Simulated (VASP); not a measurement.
## AgO: core levels with revPBE+D4

AgO:

```
Ag O
1.0
     4.81600    0.00000    0.00000
     0.00000    4.81600    0.00000
     0.00000    0.00000    4.81600
Ag O
4 4
Direct
  0.00000 0.00000 0.00000
  0.00000 0.50000 0.50000
  0.50000 0.00000 0.50000
  0.50000 0.50000 0.00000
  0.25000 0.25000 0.25000
  0.25000 0.75000 0.75000
  0.75000 0.75000 0.25000
  0.75000 0.25000 0.75000
```

```yaml
Program: VASP 6.6.1
Task: core levels
Functional: revPBE
Dispersion: D4
Potentials_or_basis: VASP PAW PBE potentials, release 64 (Ag, O)
Cutoff: 520 eV
k_mesh: 6 × 6 × 6
Occupations: fermi-dirac, width 0.05 eV
Spin: no spin polarisation
Further_INCAR_settings: ALGO = Fast; EDIFF = 1e-07
```

```json
{
  "Pressure": "13.4 GPa",
  "Band gap on the k mesh": "none (metal or under the smearing width)",
  "Dispersion energy per atom": "-0.597 eV"
}
```

Levels at points of the mesh, in eV from the Fermi level:
| k point | band 30 | band 31 | band 32 | band 33 | band 34 | band 35 | band 36 | band 37 | band 38 | band 39 |
| --- | --- | --- | --- | --- | --- | --- | --- | --- | --- | --- |
| (0.00, 0.00, 0.00) | -1.46 | -1.46 | -1.46 | -1.46 | 0.36 | 0.88 | 0.88 | 0.88 | 6.18 | 6.18 |
| (0.50, 0.00, 0.00) | -0.68 | -0.40 | -0.40 | -0.09 | -0.09 | -0.09 | -0.09 | 3.08 | 3.08 | 7.84 |
| (0.50, 0.50, 0.00) | -1.15 | -1.15 | -1.15 | 0.11 | 0.11 | 0.11 | 0.11 | 5.31 | 5.31 | 5.31 |
| (0.50, 0.50, 0.50) | -0.07 | -0.07 | -0.07 | -0.07 | -0.07 | -0.07 | -0.07 | 5.66 | 5.66 | 5.66 |

Core levels (eV, on the scale of the bands):
```csv
atom,levels
1 Ag,"1s -25316.0, 2s -3719.7, 2p -3335.2, 3s -674.7, 3p -548.5, 3d -349.5, 4s -86.1, 4p -49.6"
2 Ag,"1s -25316.0, 2s -3719.7, 2p -3335.2, 3s -674.7, 3p -548.5, 3d -349.5, 4s -86.1, 4p -49.6"
3 Ag,"1s -25316.0, 2s -3719.7, 2p -3335.2, 3s -674.7, 3p -548.5, 3d -349.5, 4s -86.1, 4p -49.6"
4 Ag,"1s -25316.0, 2s -3719.7, 2p -3335.2, 3s -674.7, 3p -548.5, 3d -349.5, 4s -86.1, 4p -49.6"
5 O,1s -501.1
6 O,1s -501.1
```

Run time: 60 s on 1 thread of Intel(R) Xeon(R) Platinum 8488C (Sapphire Rapids), with other jobs on the host, peak memory 0.24 GiB.

Caveat: the PAW data sets were made with another functional, which shifts forces and pressure a little; pairwise dispersion overbinds metals, which lowers pressure and volume.
